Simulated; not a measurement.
Polymorphs of SbTePd

The calculation used an electronic-structure code, DFT PBE, scalar-relativistic, plane waves, PAW. All cells share a 420 eV cutoff and Γ-centred k meshes spaced at most 0.3 Å⁻¹ (0.19 for metals, 2π included).

These are static lattice energies at zero pressure. Larger cells and other orderings weren't all tried, so the list isn't exhaustive. The k mesh leaves about 4 meV/atom of noise in metals. Spin–orbit coupling is left out. No run is spin-polarised.

```
#     started from       space group  atoms  V (Å³/atom)  ΔE (meV/atom)  gap on mesh (eV)
1    database cell   P2_13 (No. 198)     12         24.4              0              0.00
2  matlockite type  P4/nmm (No. 129)      6         25.0            250              0.00
```

The lowest structure: Space group P2_13 (No. 198), cubic, a = 6.641 Å. Sb has 3 Pd at 2.73 Å and 1 Te at 2.91 Å; Te has 3 Pd at 2.77 Å and 1 Sb at 2.91 Å; around Pd lie 3 Sb at 2.73 Å and 3 Te at 2.77 Å. Its energy against the elements is -0.36 eV/atom. The zero of energy is the lowest elemental structures computed at the same level; no fitted shifts are applied.

```cif
data_structure
_symmetry_space_group_name_H-M 'P2_13'
_symmetry_Int_Tables_number 198
_cell_length_a 6.6405
_cell_length_b 6.6405
_cell_length_c 6.6405
_cell_angle_alpha 90.000
_cell_angle_beta 90.000
_cell_angle_gamma 90.000
_cell_volume 292.83
loop_
_atom_site_label
_atom_site_type_symbol
_atom_site_symmetry_multiplicity
_atom_site_Wyckoff_symbol
_atom_site_fract_x
_atom_site_fract_y
_atom_site_fract_z
_atom_site_occupancy
Sb1 Sb 4 a 0.62702 0.62702 0.62702 1
Te1 Te 4 a 0.37395 0.37395 0.37395 1
Pd1 Pd 4 a 0.00384 0.00384 0.00384 1
```

The second: Space group P4/nmm (No. 129), tetragonal, a = 4.557 Å, c = 7.236 Å. Around Sb lie 4 Pd at 2.89 Å, 4 Te at 3.23 Å, 1 Te at 3.44 Å and 1 Te at 3.80 Å (next Sb at 4.56 Å); Te is coordinated by 4 Pd at 3.05 Å, 4 Sb at 3.23 Å, 1 Sb at 3.44 Å and 1 Sb at 3.80 Å (next Te at 4.54 Å); around Pd lie 4 Sb at 2.89 Å, 4 Te at 3.05 Å and 4 Pd at 3.22 Å.

Cost: 8 of the runs behind this needed 4.3 s to 8.5 min of wall time each (median 93 s), on 1 to 2 threads of various Arm Neoverse and Intel Xeon processors (where recorded). Launch command of the longest: `dft run input.yaml --threads 1 --pin off --max-ram 2560MiB --backend cpu --events-out ev --progress --plain --runs-dir out`. Some hosts were shared, and the program was a development build.
